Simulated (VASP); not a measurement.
ZrS, 2 atoms in the cell. The structure is cubic, space group Fm-3m (No. 225). The conventional cell has a = 5.250 Å, b = 5.250 Å, c = 5.250 Å, α = 90.00°, β = 90.00°, γ = 90.00°. Around Zr (site symmetry m-3m) lie 6 S at 2.62 Å. S (site symmetry m-3m) is surrounded by 6 Zr at 2.62 Å. 

| Property | Result |
| --- | --- |
| Program | VASP 6.6.1 |
| Task | relaxation of cell and atoms |
| Functional | PBE |
| Potentials or basis | VASP PAW PBE potentials, release 54 (Zr_sv, S) |
| Cutoff | 900 eV |
| k mesh | 9 × 9 × 9 |
| Occupations | fermi-dirac, width 0.05 eV |
| Spin | no spin polarisation |
| Further INCAR settings | ALGO = Normal; EDIFF = 1e-06; IBRION = 2; EDIFFG = -0.005; NSW = 40; ISIF = 3 |

Potentials or basis: VASP PAW PBE potentials, release 54 (Zr_sv, S).

Command:

```console
$ cat potpaw_PBE.54/Zr_sv/POTCAR potpaw_PBE.54/S/POTCAR > POTCAR
$ mpirun -np 1 vasp_std > vasp.out
```

Hardware: 1 thread of Intel(R) Xeon(R) Platinum 8375C CPU @ 2.90GHz (Ice Lake) (shared host).

Task: How long does it take, and how much memory?

Result: Run time: 77 s on 1 thread of Intel(R) Xeon(R) Platinum 8375C CPU @ 2.90GHz (Ice Lake), on a shared host, peak memory 0.23 GiB. Counts: scf iterations 28, k points 35, ion steps 3.
